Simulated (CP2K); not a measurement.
A run of CP2K 2026.2 is set up as follows.

Contents of nbc_bands.inp:

```
&GLOBAL
  PROJECT nbc_bands
  RUN_TYPE ENERGY_FORCE
  PRINT_LEVEL LOW
&END GLOBAL
&FORCE_EVAL
  METHOD QS
  STRESS_TENSOR ANALYTICAL
  &DFT
    BASIS_SET_FILE_NAME BASIS_MOLOPT_UZH
    POTENTIAL_FILE_NAME POTENTIAL_UZH
    &MGRID
      CUTOFF 450
      REL_CUTOFF 60
      NGRIDS 4
    &END MGRID
    &QS
      METHOD GPW
      EPS_DEFAULT 1.0E-9
    &END QS
    &KPOINTS
      SCHEME MONKHORST-PACK 10 10 10
      GAMMA_CENTERED T
      SYMMETRY T
      SYMMETRY_BACKEND SPGLIB
    &END KPOINTS
    &SCF
      SCF_GUESS ATOMIC
      EPS_SCF 1.0E-6
      MAX_SCF 100
      ADDED_MOS 13
      CHOLESKY OFF
      EPS_EIGVAL 1.0E-7
      &DIAGONALIZATION ON
        ALGORITHM STANDARD
      &END DIAGONALIZATION
      &MIXING ON
        METHOD BROYDEN_MIXING
        ALPHA 0.4
        BETA 1.5
        NBUFFER 8
      &END MIXING
      &SMEAR ON
        METHOD FERMI_DIRAC
        ELECTRONIC_TEMPERATURE [K] 580.226
      &END SMEAR
    &END SCF
    &XC
      &XC_FUNCTIONAL
        &GGA_X_PBE_SOL
        &END GGA_X_PBE_SOL
        &GGA_C_PBE_SOL
        &END GGA_C_PBE_SOL
      &END XC_FUNCTIONAL
    &END XC
    &PRINT
      &KPOINTS ON
      &END KPOINTS
      &MULLIKEN ON
      &END MULLIKEN
      &MO ON
        ENERGIES T
        OCCUPATION_NUMBERS T
        &EACH
          QS_SCF 0
        &END EACH
        ADD_LAST NUMERIC
      &END MO
      &BAND_STRUCTURE
        FILE_NAME bands.bs
        ADDED_MOS 2
        &KPOINT_SET
          UNITS B_VECTOR
          NPOINTS 10
          SPECIAL_POINT GAMMA 0.00000000 0.00000000 0.00000000
          SPECIAL_POINT X 0.50000000 0.00000000 0.50000000
          SPECIAL_POINT W 0.50000000 0.25000000 0.75000000
          SPECIAL_POINT K 0.37500000 0.37500000 0.75000000
          SPECIAL_POINT GAMMA 0.00000000 0.00000000 0.00000000
          SPECIAL_POINT L 0.50000000 0.50000000 0.50000000
          SPECIAL_POINT U 0.62500000 0.25000000 0.62500000
          SPECIAL_POINT W 0.50000000 0.25000000 0.75000000
          SPECIAL_POINT L 0.50000000 0.50000000 0.50000000
          SPECIAL_POINT K 0.37500000 0.37500000 0.75000000
        &END KPOINT_SET
        &KPOINT_SET
          UNITS B_VECTOR
          NPOINTS 10
          SPECIAL_POINT U 0.62500000 0.25000000 0.62500000
          SPECIAL_POINT X 0.50000000 0.00000000 0.50000000
        &END KPOINT_SET
      &END BAND_STRUCTURE
    &END PRINT
  &END DFT
  &SUBSYS
    &CELL
      A 3.1601309158 0.0000000000 0.0000000000
      B 1.5800654579 2.7367536524 0.0000000000
      C 1.5800654579 0.9122512175 2.5802360880
      PERIODIC XYZ
    &END CELL
    &COORD
      SCALED
      Nb  0.0000000000 0.0000000000 0.0000000000
      C   0.5000000000 0.5000000000 0.5000000000
    &END COORD
    &KIND Nb
      BASIS_SET TZVP-MOLOPT-PBE-GTH-q13
      POTENTIAL GTH-PBE-q13
    &END KIND
    &KIND C
      BASIS_SET TZVP-MOLOPT-PBE-GTH-q4
      POTENTIAL GTH-PBE-q4
    &END KIND
    &PRINT
      &ATOMIC_COORDINATES ON
      &END ATOMIC_COORDINATES
      &CELL ON
      &END CELL
    &END PRINT
  &END SUBSYS
  &PRINT
    &FORCES ON
    &END FORCES
    &STRESS_TENSOR ON
    &END STRESS_TENSOR
  &END PRINT
&END FORCE_EVAL
```

Potentials or basis: POTENTIAL_UZH Nb GTH-PBE-q13, C GTH-PBE-q4; TZVP-MOLOPT-PBE-GTH basis.

Command:

```console
$ OMP_NUM_THREADS=1 cp2k.psmp -i nbc_bands.inp -o nbc_bands.out
```

Q: Estimate the Mulliken charges.

A: Nb +0.13; C -0.13 e.

Q: What does it give for the pressure?

A: -0.4 GPa.

Q: What does it give for the band gap on the k mesh?

A: None (metal or under the smearing width).

Levels at the corners of the path, in eV from the Fermi level:
| point | band 5 | band 6 | band 7 | band 8 | band 9 | band 10 | band 11 | band 12 |
| --- | --- | --- | --- | --- | --- | --- | --- | --- |
| Γ | -13.38 | -1.30 | -1.30 | -1.30 | -0.14 | -0.14 | -0.14 | 0.42 |
| X | -12.09 | -4.24 | -3.71 | -1.20 | -1.20 | 2.11 | 3.38 | 3.38 |
| W | -11.24 | -4.64 | -4.32 | -4.32 | 1.65 | 1.65 | 3.38 | 5.39 |
| K | -11.33 | -5.15 | -4.12 | -3.46 | -0.26 | 2.61 | 3.58 | 5.82 |
| Γ | -13.38 | -1.30 | -1.30 | -1.30 | -0.14 | -0.14 | -0.14 | 0.42 |
| L | -9.60 | -7.60 | -5.14 | -5.14 | 2.25 | 2.25 | 3.72 | 6.58 |
| U | -11.33 | -5.15 | -4.12 | -3.46 | -0.26 | 2.61 | 3.58 | 5.82 |
| W | -11.24 | -4.64 | -4.32 | -4.32 | 1.65 | 1.65 | 3.38 | 5.39 |
| L | -9.60 | -7.60 | -5.14 | -5.14 | 2.25 | 2.25 | 3.72 | 6.58 |
| K | -11.33 | -5.15 | -4.12 | -3.46 | -0.26 | 2.61 | 3.58 | 5.82 |
| U | -11.33 | -5.15 | -4.12 | -3.46 | -0.26 | 2.61 | 3.58 | 5.82 |
| X | -12.09 | -4.24 | -3.71 | -1.20 | -1.20 | 2.11 | 3.38 | 3.38 |

Caveat: the potentials were made for another functional, which shifts forces and pressure; the basis of atomic orbitals isn't converged, which shifts pressures, moduli and gaps.

Time and hardware: the PBEsol band structure behind this (2 atoms in its input) took 60 s on one thread of Intel Xeon 6975P-C (Granite Rapids). The host was shared with other jobs, which can slow a run.
